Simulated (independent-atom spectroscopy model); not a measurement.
Model calculation of the refractive index n = 1 − δ + i β from Henke atomic scattering factors, independent atoms; the tables cover 30 eV to 30 keV.

The intended calculation: Li₃As, density 2.443 g/cm³, photon energy 929.7 eV.

Q: The run returned δ = 4.024e-01 and β = 5.240e-02. What was wrong with the input?

A: The density was typed in kg/m³, 1000 times too large, and δ and β scale with it. The sound input gives δ = 4.024e-04 and β = 5.240e-05. The typed input was:

```yaml
formula: Li3As
density: 2443   # g/cm3
photon_energy: 929.7   # eV
```
